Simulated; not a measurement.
SrC2 (I4/mmm) from a database structure, relaxed with r2SCAN. Space group I4/mmm (No. 139), tetragonal; conventional cell a = 4.101 Å, c = 6.806 Å, 19.08 Å³ an atom. Sr has 10 C at 2.78–2.97 Å; C has 1 C at 1.25 Å and 5 Sr at 2.78–2.97 Å.

The axes x, y and z are those of this cell:
```yaml
crystal:
  lattice:
    - [-2.05048, 2.05048, 3.40293]
    - [2.05048, -2.05048, 3.40293]
    - [2.05048, 2.05048, -3.40293]
  atoms:
    - { symbol: Sr, position: [0.00000, 0.00000, 0.00000] }
    - { symbol: C, position: [0.40796, 0.40796, 0.00000] }
    - { symbol: C, position: [0.59204, 0.59204, 0.00000] }
```

Unstrained: The PBE gap is indirect, 1.684 eV (Γ–M (0.78 of the way from Γ) to X), below the direct gap of 2.469 eV at X. With r2SCAN the valence top lies at Γ–M (0.78 of the way from Γ) and the conduction bottom at X, 2.003 eV higher; the smallest vertical gap, at X, is 2.796 eV. HSE06 gives an indirect gap of 2.950 eV, from Γ–M (0.78 of the way from Γ) to X; the least direct gap is 3.797 eV at X. Meshes: PBE 8×8×8, r2SCAN 8×8×8, HSE06 6×6×6. Strains are changes of length per length. After each strain the atoms were relaxed again with r2SCAN in this cell and within any symmetry left, so distortions that break it or need a larger cell weren't tested; points keep the names that they have in the unstrained zone. Calculated for a static, non-magnetic cell.

Q: Estimate what biaxial +2.18 % in x and y, z held does to the gap.

A: PBE: the gap goes from 1.684 to 1.839 eV (+0.155 eV); the edges go from Γ–M (0.78) → X to Γ–M (0.76) → X. r2SCAN: the gap goes from 2.003 to 2.162 eV (+0.159 eV); the edges go from Γ–M (0.78) → X to Γ–M (0.76) → X. HSE06: the gap goes from 2.950 to 3.108 eV (+0.158 eV); the edges go from Γ–M (0.78) → X to Γ–M (0.76) → X. The r2SCAN energy rises by 6.3 meV an atom.

Q: Estimate what isotropic -1.29 % on every length does to the gap.

A: PBE: the gap goes from 1.684 to 1.561 eV (-0.123 eV); the edges go from Γ–M (0.78) → X to Γ–M (0.76) → X. r2SCAN: the gap goes from 2.003 to 1.877 eV (-0.126 eV); the edges go from Γ–M (0.78) → X to Γ–M (0.76) → X. HSE06: the gap goes from 2.950 to 2.826 eV (-0.124 eV); the edges go from Γ–M (0.78) → X to Γ–M (0.76) → X. The r2SCAN energy rises by 5.0 meV an atom.

Q: Apply uniaxial -4.88 % along z, other directions held. How far does the gap move, against the unstrained cell?

A: PBE: the gap goes from 1.684 to 1.542 eV (-0.142 eV); the edges go from Γ–M (0.78) → X to (0.328, 1/3, -1/3) → X. r2SCAN: the gap goes from 2.003 to 1.861 eV (-0.142 eV); the edges go from Γ–M (0.78) → X to (0.328, 1/3, -1/3) → X. HSE06: the gap goes from 2.950 to 2.820 eV (-0.130 eV); the edges go from Γ–M (0.78) → X to (0.328, 1/3, -1/3) → X. The r2SCAN energy rises by 32.8 meV an atom.

Q: Apply uniaxial +2.12 % along y, other directions held. How far does the gap move, against the unstrained cell?

A: PBE: the gap goes from 1.684 to 1.762 eV (+0.078 eV); the edges go from Γ–M (0.78) → X to Γ–M (0.77) → X. r2SCAN: the gap goes from 2.003 to 2.083 eV (+0.080 eV); the edges go from Γ–M (0.78) → X to Γ–M (0.77) → X. HSE06: the gap goes from 2.950 to 3.030 eV (+0.080 eV); the edges go from Γ–M (0.78) → X to Γ–M (0.77) → X. The r2SCAN energy rises by 2.3 meV an atom.

The runs are scalar-relativistic, without spin-orbit coupling.

Where an edge lies off the special points, it is a point of the mesh or the k point where a search put PBE's edge or least direct gap, reused for the other functionals, whose own edges may lie a little apart.

Coordinates of k points refer to the reciprocal vectors of the primitive cell of the runs.

The meshes of the hybrids are coarse, so their gaps aren't converged to the digits shown.

Wall time of the runs with 3 atoms in the input: PBE single point (5 runs), 0.99 to 1.6 s each; r2SCAN single point (5 runs), 2.8 to 4.3 s each; HSE06 single point (5 runs), 39 to 48 s each. They ran on 4 threads of Arm Neoverse V1. Launch command: `dft run input.yaml --threads 4 --pin off --max-ram 4608MiB --backend cpu --events-out ev --progress --plain --runs-dir out`. The times give a sense of scale, and aren't a controlled comparison. The hosts were shared, and the program was a development build.
